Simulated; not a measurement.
BiPd:

```
Bi Pd
1.0
     4.23000    0.00000    0.00000
    -2.11500    3.66329    0.00000
     0.00000    0.00000    5.69000
Bi Pd
2 2
Direct
  0.66667 0.33333 0.75000
  0.33333 0.66667 0.25000
  0.00000 0.00000 0.50000
  0.00000 0.00000 0.00000
```

Measurements of this composition are mostly on another form, of space group No. 4.

Base run:

| Property | Result |
| --- | --- |
| Program | unnamed code |
| Functional | r2SCAN |
| Potentials or basis | all-electron LAPW, scalar-relativistic |
| Cutoff | 238 eV (chosen from the basis error) |
| Basis error allowed | 0.002 eV/atom |
| k mesh | 7 × 7 × 5 |
| Occupations | fermi-dirac, width 0.05 eV |
| Spin | no spin polarisation |

Its results: pressure 3.0 GPa.

Q: The run is repeated on the same cell with these changes: functional from r2SCAN to LDA. What comes out?

A: Pressure -2.5 GPa.

Time and hardware: of two timed runs behind this (inputs of 4 atoms), the shorter needed 61 s of wall time and the longer 72 s, on 2 threads of Intel Xeon at 2.5 GHz (Skylake/Cascade Lake). The hosts were shared with other jobs. The program was a development build.
